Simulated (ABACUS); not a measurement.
**AgO: single point with PBE**

The system is AgO.

```
CELL_PARAMETERS angstrom
0.00000 2.40800 2.40800
2.40800 0.00000 2.40800
2.40800 2.40800 0.00000
ATOMIC_POSITIONS crystal
Ag 0.01559 0.98792 0.98728
O 0.74826 0.74393 0.74886
```

The cell isn't the ideal one: atoms moved at random, drawn with an rms of 0.05 Å.

```yaml
Program: ABACUS 3.10.1
Task: single point
Functional: PBE
Potentials_or_basis: PseudoDojo NC SR 0.4.1 PBE standard
Cutoff: 1143 eV
Density_cutoff: 4572 eV
Basis: plane waves
k_mesh: 10 × 10 × 10
Occupations: fermi-dirac, width 0.05 eV
Spin: no spin polarisation
```

```yaml
Pressure: 18.1 GPa
Largest_force: 0.280 eV/Å
Band_gap_on_the_k_mesh: none (metal or under the smearing width)
```

Forces in eV/Å, atoms in the order of the input:
```
Ag   0.202 -0.122 -0.151
O   -0.202  0.122  0.151
```

Stress tensor (GPa, compression positive):
```
18.09 -1.65 -1.10
-1.65 18.17  2.37
-1.10  2.37 18.14
```

Levels at points of the mesh, in eV from the Fermi level:
| k point | band 11 | band 12 | band 13 | band 14 |
| --- | --- | --- | --- | --- |
| (0.00, 0.00, 0.00) | 0.27 | 0.80 | 0.88 | 1.03 |
| (0.50, 0.00, 0.00) | -2.98 | -0.26 | -0.22 | 5.59 |
| (0.00, 0.50, 0.00) | -2.79 | -0.03 | 0.05 | 5.57 |
| (0.50, 0.50, 0.00) | -1.86 | -1.53 | -1.35 | 6.12 |
| (0.00, 0.00, 0.50) | -2.75 | 0.04 | 0.09 | 5.57 |
| (0.50, 0.00, 0.50) | -1.86 | -1.50 | -1.39 | 6.11 |
| (0.00, 0.50, 0.50) | -1.86 | -1.58 | -1.31 | 6.12 |
| (0.50, 0.50, 0.50) | -2.84 | -0.10 | -0.01 | 5.58 |

Wall time 2.4 min on 4 MPI ranks on Intel(R) Xeon(R) Platinum 8488C (Sapphire Rapids) (shared host), peak memory 0.68 GiB a rank.

Caveat: an odd number of electrons without spin polarisation forces a metal; a magnetic or distorted state may lie lower.
